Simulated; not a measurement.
Theory: DFT r2SCAN, scalar-relativistic, plane waves, PAW.

Structure of TiGe$_{2}$:

```yaml
crystal:
  lattice:
    - [0.00000, 4.37653, 4.30906]
    - [2.51618, 0.00000, 4.30906]
    - [2.51618, 4.37653, 0.00000]
  atoms:
    - { symbol: Ti, position: [0.00000, 0.00000, 0.00000] }
    - { symbol: Ti, position: [0.25000, 0.25000, 0.25000] }
    - { symbol: Ge, position: [0.66790, 0.66790, 0.33210] }
    - { symbol: Ge, position: [0.33210, 0.33210, 0.66790] }
    - { symbol: Ge, position: [0.58210, 0.58210, 0.91790] }
    - { symbol: Ge, position: [0.91790, 0.91790, 0.58210] }
```

Cutoff 500 eV; k points 10×10×10 on the computed 6-atom cell (Γ-centred); Gaussian smearing, width 0.10 eV; no spin polarisation.

Levels along Γ–Y–T–Z–Γ–Σ0 | U0–T | Y–C0 | A0–Z, in eV from the Fermi level, sorted by energy at each point. Points in fractions of the primitive reciprocal vectors: Γ (0.000 0.000 0.000), Y (-0.500 -0.500 0.000), T (0.000 -0.500 0.500), Z (0.500 0.000 0.500), Σ0 (0.000 0.418 0.418), U0 (0.000 -0.418 0.582), C0 (-0.500 -0.253 0.247), A0 (0.500 0.253 0.753).
```csv
point,"k (1/Å, with 2π)",band 37,band 38,band 39,band 40,band 41,band 42,band 43
Γ,0.000,-2.24,-2.06,-1.95,-1.68,-0.92,1.82,2.43
-,0.104,-2.18,-1.94,-1.89,-1.74,-0.96,1.75,2.40
-,0.208,-2.05,-1.83,-1.72,-1.67,-1.05,1.55,2.33
-,0.312,-1.97,-1.76,-1.51,-1.43,-1.12,1.35,2.26
-,0.417,-2.02,-1.44,-1.29,-1.22,-1.09,1.36,2.23
-,0.521,-2.19,-1.72,-1.09,-0.98,-0.37,1.53,2.27
-,0.625,-2.40,-2.11,-0.95,-0.90,0.51,1.52,2.43
Y,0.729,-2.46,-2.46,-0.89,-0.89,1.19,1.19,2.56
-,0.832,-2.01,-2.01,-0.88,-0.88,1.20,1.20,2.55
-,0.934,-1.55,-1.55,-0.85,-0.85,1.20,1.20,2.41
-,1.037,-1.15,-1.15,-0.80,-0.80,1.13,1.13,2.25
-,1.139,-0.89,-0.89,-0.73,-0.73,1.01,1.01,2.13
-,1.242,-0.80,-0.80,-0.72,-0.72,0.98,0.98,1.98
-,1.344,-1.02,-1.02,-0.67,-0.67,1.03,1.03,1.96
T,1.447,-1.31,-1.31,-0.65,-0.65,1.05,1.05,1.98
-,1.551,-1.28,-1.28,-0.54,-0.54,0.99,0.99,1.92
-,1.655,-1.29,-1.29,-0.36,-0.36,0.84,0.84,1.84
-,1.759,-1.33,-1.33,-0.37,-0.37,0.78,0.78,1.84
-,1.863,-1.40,-1.40,-0.59,-0.59,0.90,0.90,1.93
-,1.968,-1.53,-1.53,-0.82,-0.82,0.99,0.99,2.18
-,2.072,-1.72,-1.72,-0.95,-0.95,1.01,1.01,2.59
Z,2.176,-1.82,-1.82,-0.99,-0.99,1.01,1.01,2.94
-,2.279,-1.84,-1.80,-1.09,-0.97,0.31,1.36,2.76
-,2.381,-1.86,-1.77,-1.22,-1.02,-0.64,1.47,2.63
-,2.484,-1.82,-1.79,-1.67,-1.37,-1.09,1.49,2.59
-,2.586,-1.90,-1.89,-1.70,-1.50,-1.09,1.55,2.63
-,2.689,-2.05,-1.92,-1.79,-1.60,-1.03,1.66,2.59
-,2.791,-2.18,-1.96,-1.94,-1.66,-0.95,1.78,2.48
Γ,2.894,-2.24,-2.06,-1.95,-1.68,-0.92,1.82,2.43
-,3.043,-2.53,-2.29,-1.57,-1.25,-0.89,1.79,2.46
-,3.192,-2.31,-1.69,-1.23,-0.76,-0.60,1.71,2.18
-,3.341,-2.10,-0.69,-0.57,-0.51,-0.01,1.55,1.78
-,3.490,-1.80,-0.20,-0.17,0.43,0.52,1.20,1.33
-,3.639,-1.85,-0.03,0.23,0.70,0.89,0.93,1.04
-,3.788,-1.96,-0.21,0.47,0.58,0.62,1.07,1.23
Σ0,3.937,-1.46,-0.60,-0.12,0.08,0.91,1.07,1.62
U0,3.937,-1.46,-0.60,-0.12,0.08,0.91,1.07,1.62
-,3.967,-1.35,-0.69,-0.30,-0.02,0.95,1.07,1.68
-,3.996,-1.25,-0.77,-0.49,-0.12,0.98,1.07,1.73
-,4.025,-1.15,-0.86,-0.69,-0.22,1.01,1.07,1.78
-,4.054,-1.08,-0.91,-0.90,-0.32,1.02,1.06,1.83
-,4.084,-1.12,-1.12,-0.86,-0.43,1.04,1.06,1.88
-,4.113,-1.34,-1.21,-0.76,-0.54,1.05,1.06,1.93
T,4.142,-1.31,-1.31,-0.65,-0.65,1.05,1.05,1.98
Y,4.142,-2.46,-2.46,-0.89,-0.89,1.19,1.19,2.56
-,4.231,-2.34,-2.34,-0.93,-0.93,1.21,1.21,2.54
-,4.319,-2.12,-2.12,-1.05,-1.05,1.27,1.27,2.48
-,4.407,-1.88,-1.88,-1.21,-1.21,1.32,1.32,2.38
-,4.495,-1.69,-1.69,-1.39,-1.39,1.36,1.36,2.23
-,4.584,-1.64,-1.64,-1.50,-1.50,1.35,1.35,2.06
-,4.672,-1.78,-1.78,-1.49,-1.49,1.25,1.25,1.94
C0,4.760,-1.94,-1.94,-1.46,-1.46,1.02,1.02,1.88
A0,4.760,-1.94,-1.94,-1.46,-1.46,1.02,1.02,1.88
-,4.850,-1.99,-1.99,-1.34,-1.34,0.78,0.78,1.81
-,4.940,-1.91,-1.91,-1.16,-1.16,0.68,0.68,1.68
-,5.030,-1.84,-1.84,-1.08,-1.08,0.88,0.88,1.51
-,5.121,-1.81,-1.81,-1.06,-1.06,1.22,1.22,1.49
-,5.211,-1.81,-1.81,-1.04,-1.04,1.14,1.14,2.06
-,5.301,-1.82,-1.82,-1.01,-1.01,1.05,1.05,2.74
Z,5.391,-1.82,-1.82,-0.99,-0.99,1.01,1.01,2.94
```

Cost: 1 run of about 4 core-minutes, on Intel Xeon 6975P-C (Granite Rapids) (shared hosts).